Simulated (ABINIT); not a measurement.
A calculation with ABINIT 10.8.3 (patched build) of LaF3 (ASE script, structure typed inline):

Contents of run.py:

```python
import json, os
import numpy as np
from ase.units import GPa
from ase.calculators.abinit import Abinit, AbinitProfile
from ase import Atoms

atoms = Atoms(['La', 'F', 'F', 'F'],
              cell=[[-1.941106, 1.941106, 3.33481], [1.941106, -1.941106, 3.33481], [1.941106, 1.941106, -3.33481]],
              scaled_positions=[[0.0, 0.0, 0.0], [0.25, 0.75, 0.5], [0.5, 0.5, 0.0], [0.75, 0.25, 0.5]],
              pbc=True)

profile = AbinitProfile(command='abinit', pp_paths=[os.path.abspath('pseudos')])
params = dict(
    pps='pawxml', xc='PBE',
    ecut=625.8619,
    pawecutdg=1224.5124,
    pawxcdev=0,
    kptopt=1,
    ngkpt=[10, 10, 10],
    nshiftk=1,
    shiftk=[0.0, 0.0, 0.0],
    ixc=11,
    nband=23,
    occopt=3,
    tsmear=0.05,
    nstep=100,
    tolvrs=1e-09,
    prtwf=0,
    prtden=0,
)

atoms.calc = Abinit(profile=profile, directory='run', **params)
energy = atoms.get_potential_energy()
forces = atoms.get_forces()
stress = atoms.get_stress()
print(f'energy {energy:.6f} eV')
print('forces (eV/A)')
print(np.round(forces, 5))
print('stress (GPa, Voigt, tension positive)', np.round(stress / GPa, 4))
json.dump(dict(energy=energy, forces=forces.tolist(), stress=stress.tolist(), cell=atoms.cell.tolist(), frac=atoms.get_scaled_positions(wrap=False).tolist()), open('results.json', 'w'))
```

Potentials or basis: JTH PAW PBE v2.0.

The run is started by

```sh
$ python run.py
```

Measurements of this composition are mostly on another form, of space group No. 165.

Write the same calculation in another form: native input, structure typed inline.

As run:

The input run.abi:

```
# Pseudopotentials
pp_dirpath "./"
pseudos "La.GGA_PBE-JTH.xml, F.GGA_PBE-JTH.xml"

# Structure
acell 8.1623794189 8.1623794189 8.1623794189
rprim
    -0.4493982123     0.4493982123     0.7720637885
     0.4493982123    -0.4493982123     0.7720637885
     0.4493982123     0.4493982123    -0.7720637885
ntypat 2
znucl 57 9
natom 4
typat 1 2 2 2
xcart
     0.0000000000     0.0000000000     0.0000000000
     1.9411060000     0.0000000000     1.6674050000
     0.0000000000     0.0000000000     3.3348100000
     0.0000000000     1.9411060000     1.6674050000 Angstrom

# Plane-wave basis
ecut 23.0
pawecutdg 45.0
pawxcdev 0

# k points
kptopt 1
ngkpt 10 10 10
nshiftk 1
shiftk 0.0 0.0 0.0

# Exchange and correlation
ixc 11

# Bands and occupations
nband 23
occopt 3
tsmear 0.05 eV

# SCF cycle
nstep 100
tolvrs 1.0e-9

# Output
iomode 3
prtwf 0
prteig 0
prtebands 0
enunit 2
prtden 1
prtvha 1
prtvclmb 1
prtpot 1
```

Potentials or basis: JTH PAW PBE v2.0.

The run is started by

```bash
$ abinit run.abi > log 2>&1
```

Both were run:

|  | ASE script, structure typed inline | native input, structure typed inline |
| --- | --- | --- |
| Pressure | 0.9 GPa | 0.9 GPa |
| Band gap on the k mesh | 4.97 eV, direct | 4.97 eV, direct |
| Valence electrons inside the program's atomic spheres | La 7.75; F 5.69, 5.65 | La 7.75; F 5.69, 5.65 |

Keys that steer only the numerical path or the files written may differ.

Caveat: spin-orbit coupling is left out, which moves the levels of the heavy elements.

Cost: of two timed runs behind this (PBE single point; inputs of 4 atoms), the shorter took 3.5 min of wall time and the longer 3.6 min, on one thread of Arm Neoverse V2. The hosts were shared, so the times are rough.
